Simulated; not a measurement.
TiCd: enthalpy against pressure

TiCd, P4/nmm, a = 2.883 Å, c = 9.019 Å. The structure is a COD entry; whether it is the stable form wasn't checked. The program: r2SCAN, PAW, 500 eV, Γ-centred 14×14×6 mesh on 4 atoms, Gaussian smearing 0.10 eV; no spin polarisation. Cell and atoms are relaxed at each pressure, and no other structure is tried, so the rows at high pressure may lie past a change of phase. y is the enthalpy over the state at zero pressure; there V0 = 18.746 Å³/atom. The pressures are the targets, met within 0.02 GPa.

```
P (GPa) y (eV/atom)
   -1.0      -0.1177
    0.0       0.0000
    1.0       0.1164
    4.0       0.4584
   12.0            ?
   25.0       2.6438
   50.0       4.9597
```

Question: Fit y = c1 P + c2 P² + c3 P³ to the other rows, say what c1 and c2 mean, and predict the missing value.

Answer: Least squares on the rows shown. y = 0.11670 P − 0.00052602 P² + 3.5163×10⁻⁶ P³. Since dH/dP = V, c1 is V0: 0.11670 eV/GPa × 160.2 = 18.695 Å³ against 18.746; c2 = −V0/(2B0) gives B0 = 111 GPa, where a Birch–Murnaghan fit to the volumes of the same runs (not shown) gives 90 GPa: a cubic over this range folds the higher terms into c2. Above P = −c2/(3 c3) = 50 GPa the cubic's slope, the volume, would rise with pressure, so the form fails there. At P = 12.0 the fit asked for gives 1.3307 eV/atom. The run gave 1.3284 eV/atom, so the fit is 0.0023 eV/atom too high, 0.045 % of the span of the series, against an rms of 0.0003 eV/atom on the fitted rows. With a term in P⁴ added, a fit to the same known rows predicts 1.3266 eV/atom, a smaller miss on the other side.

The mesh isn't the same in all rows (14×14×6, 16×16×6).

Timing: 7 of the runs behind this (inputs of 4 atoms) needed 3.4 to 6.1 min of wall time each (median 3.6 min), on one thread of Arm Neoverse V1 or Arm Neoverse V2. Among them: r2SCAN cell relaxation, 6.1 min. Launch command: `dft run input.yaml --threads 1 --pin off --max-ram 2560MiB --backend cpu --events-out ev --progress --plain --runs-dir out`. The hosts were shared, so the times are rough. The program was a development build.
